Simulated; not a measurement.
# ScRu: a fit and a missing row

ScRu, Pm-3m, a = 3.194 Å. The structure is a COD entry; whether it is the stable form wasn't checked. The program: r2SCAN, PAW, 500 eV, Γ-centred 14×14×14 mesh on 2 atoms, Gaussian smearing 0.10 eV; no spin polarisation. Symmetry fixes shape and atoms, so the cell is only scaled; pressure is positive in compression.

```tsv
V (Å³/atom)	P (GPa)
15.309	10.56
15.798	4.86
16.286	-0.03
16.775	-4.22
17.263	?
```

Take V0 = 16.286 Å³/atom, count pressures from its P0 = -0.03 GPa, fit the third-order Birch–Murnaghan form to the other rows, and predict the missing pressure.

With the Eulerian strain f = ½[(V0/V)^(2/3) − 1] and y = (P − P0)/[3f(1 + 2f)^(5/2)], the form is the line y = B0 + 1.5 B0 (B0′ − 4) f. Rows (f, y): 0.02105, 151.3; 0.01024, 151.3; -0.00976, 150.3. Means f = 0.007177, y = 150.97; Σ(Δf)² = 0.0004887, ΣΔfΔy = 0.01694; the slope is their ratio. y = 150.7 + 34.66 f GPa, so B0 = 150.7 GPa and B0′ = 4 + 2 × (34.66)/(3 × 150.7) = 4.15. At V = 17.263, f = -0.01905, y = 150.04 and P = -7.81 GPa. The run gave -7.81 GPa, the same to the digits shown. The form still works here, 33 % of the fitted range beyond its end.

Wall-clock times with 2 atoms in the input, where recorded: r2SCAN single point (4 runs), 8.7 to 9.3 s each; r2SCAN cell relaxation, 39 s. They ran on one thread (processor not recorded). Each time covers all that its run computed. The program was a development build.
